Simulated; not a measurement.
The system is EuNi2As2.

```
CELL_PARAMETERS angstrom
-2.04372 2.04372 5.06339
2.04372 -2.04372 5.06339
2.04372 2.04372 -5.06339
ATOMIC_POSITIONS crystal
Eu 0.00000 0.00000 0.00000
As 0.36460 0.36460 0.00000
As 0.63540 0.63540 0.00000
Ni 0.25000 0.75000 0.50000
Ni 0.75000 0.25000 0.50000
```

The cell is a database's computed one.

| Quantity | Value |
| --- | --- |
| Program | unnamed code |
| Task | relaxation of cell and atoms |
| Functional | BLYP |
| Potentials or basis | built-in PAW |
| Cutoff | 420 eV (not typed: the program's choice for these potentials) |
| k mesh | 9 × 9 × 9 |
| Occupations | fermi-dirac, width 0.05 eV |
| Spin | collinear spin, ferromagnetic start |
| Starting moments | [7.0, 0.0, 0.0, 1.0, 1.0] μB |

At the start: volume 16.92 Å³/atom.

Q: How do energy, volume and symmetry change on relaxing?

A: It ends after 9 steps and the volume is 18.72 Å³/atom (+10.7 %); space group I4/mmm (No. 139, to 0.05 Å); moment 6.87 μB per cell.

The path:
| step | energy change (eV) | largest force (eV/Å) | volume (Å³) |
| --- | --- | --- | --- |
| 1 | 0.0000 | 0.3698 | 84.59 |
| 2 | -0.1853 | 0.2094 | 91.69 |
| 3 | -0.1952 | 0.0700 | 93.05 |
| 4 | -0.1966 | 0.0012 | 93.41 |
| 5 | -0.1970 | 0.0134 | 93.47 |
| 6 | -0.1970 | 0.0000 | 93.47 |
| 7 | -0.2019 | 0.0011 | 93.47 |
| 8 | -0.2019 | 0.0005 | 93.61 |
| 9 | -0.2019 | 0.0005 | 93.61 |

Final structure:
```xyz
5
Lattice="-2.0902 2.0902 5.3567 2.0902 -2.0902 5.3567 2.0902 2.0902 -5.3567" Properties=species:S:1:pos:R:3 pbc="T T T"
Eu    0.0000    0.0000    0.0000
As    0.0000    0.0000    3.8680
As    0.0000    0.0000    6.8453
Ni    2.0902    0.0000    2.6783
Ni    0.0000    2.0902    2.6783
```

Caveat: the plane-wave basis is chosen anew once the cell has moved, so the energies of steps on either side of that aren't comparable; without U or exact exchange the f levels are misplaced, which can close gaps and shift moments and volumes; the PAW data sets come from PBE, with cores solved anew for the run's functional, which leaves a small shift of forces and pressure.

The BLYP cell relaxation behind this (5 atoms in its input) took 4 min of wall time on 2 threads of Intel Xeon Platinum 8175M (Skylake/Cascade Lake), with a peak memory of 0.93 GiB. Command: `dft run input.yaml --threads 2 --pin off --max-ram 5632MiB --backend cpu --events-out ev --progress --plain --runs-dir out`. The host was shared with other jobs. The program was a development build.
